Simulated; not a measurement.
Ta2Se:

```
CELL_PARAMETERS angstrom
3.37500 0.00000 0.00000
0.00000 3.37500 0.00000
0.00000 0.00000 9.83200
ATOMIC_POSITIONS crystal
Ta 0.00000 0.50000 0.92240
Ta 0.50000 0.00000 0.07760
Ta 0.00000 0.50000 0.24470
Ta 0.50000 0.00000 0.75530
Se 0.00000 0.50000 0.63350
Se 0.50000 0.00000 0.36650
```

* Program: an electronic-structure code
* Task: relaxation of cell and atoms
* Functional: r2SCAN
* Potentials or basis: built-in PAW
* Cutoff: 500 eV (not typed: the program's choice for these potentials)
* k mesh: 8 × 8 × 3
* Occupations: fermi-dirac, width 0.05 eV
* Spin: no spin polarisation

At the start: volume 18.67 Å³/atom.

How do energy, volume and symmetry change on relaxing?

It ends after 8 steps and the volume is 19.46 Å³/atom (+4.2 %); space group P4/nmm (No. 129, to 0.05 Å).

Step by step:
```
step  energy change (eV)  largest force (eV/Å)  volume (Å³)
   1              0.0000                0.1541       111.99
   2             -0.0111                0.3855       117.57
   3             -0.0387                0.1548       116.17
   4             -0.0412                0.0794       116.11
   5             -0.0423                0.0111       116.40
   6             -0.0424                0.0127       116.68
   7             -0.0424                0.0022       116.75
   8             -0.0437                0.0024       116.75
```

Final structure:
```yaml
crystal:
  lattice:
    - [3.37624, 0.00000, 0.00000]
    - [0.00000, 3.37624, 0.00000]
    - [0.00000, 0.00000, 10.24184]
  atoms:
    - { symbol: Ta, position: [0.00000, 0.50000, 0.92563] }
    - { symbol: Ta, position: [0.50000, 0.00000, 0.07437] }
    - { symbol: Ta, position: [0.00000, 0.50000, 0.23349] }
    - { symbol: Ta, position: [0.50000, 0.00000, 0.76651] }
    - { symbol: Se, position: [0.00000, 0.50000, 0.64771] }
    - { symbol: Se, position: [0.50000, 0.00000, 0.35229] }
```

Caveat: the plane-wave basis is chosen anew once the cell has moved, so the energies of steps on either side of that aren't comparable; the PAW data sets come from PBE, with cores solved anew for the run's functional, which leaves a small shift of forces and pressure.

The r2SCAN cell relaxation behind this (6 atoms in its input) took 1.7 min on 2 threads of Arm Neoverse V2, with a peak memory of 0.72 GiB. The command was `dft run input.yaml --threads 2 --pin off --max-ram 5632MiB --backend cpu --events-out ev --progress --plain --runs-dir out`. The host was shared, so the time is rough. The program was a development build.
